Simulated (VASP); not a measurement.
Zr8O15F (a cell with a defect) (Cubic zirconia), 24 atoms in the cell. The cell holds a defect, 24 atoms: a = 7.170 Å, b = 7.170 Å, c = 7.170 Å, α = 60.00°, β = 60.00°, γ = 60.00°. 

- Program: VASP 6.6.1
- Task: electric field gradients
- Functional: PBE
- Potentials or basis: VASP PAW PBE potentials, release 64 (Zr_sv, F, O)
- Cutoff: 520 eV
- k mesh: 3 × 3 × 3
- Occupations: fermi-dirac, width 0.01 eV
- Spin: no spin polarisation
- Dipole correction: no
- Charge: 1
- Further INCAR settings: LREAL = Auto; ALGO = Normal; EDIFF = 1e-08; NBANDS = 114; NELECT = 192.0

Potentials or basis: VASP PAW PBE potentials, release 64 (Zr_sv, F, O).

Run with:

```sh
$ cat potpaw_PBE.64/Zr_sv/POTCAR potpaw_PBE.64/F/POTCAR potpaw_PBE.64/O/POTCAR > POTCAR
$ mpirun -np 1 vasp_std > vasp.out
```

Hardware: 1 thread of AMD EPYC 9R45 96-Core Processor (Zen 5), with other jobs on the host.

Task: How long does it take, and how much memory?

Result: Wall time 3.9 min on 1 thread of AMD EPYC 9R45 96-Core Processor (Zen 5), with other jobs on the host, peak memory 0.41 GiB. Counts: scf iterations 19, k points 4.
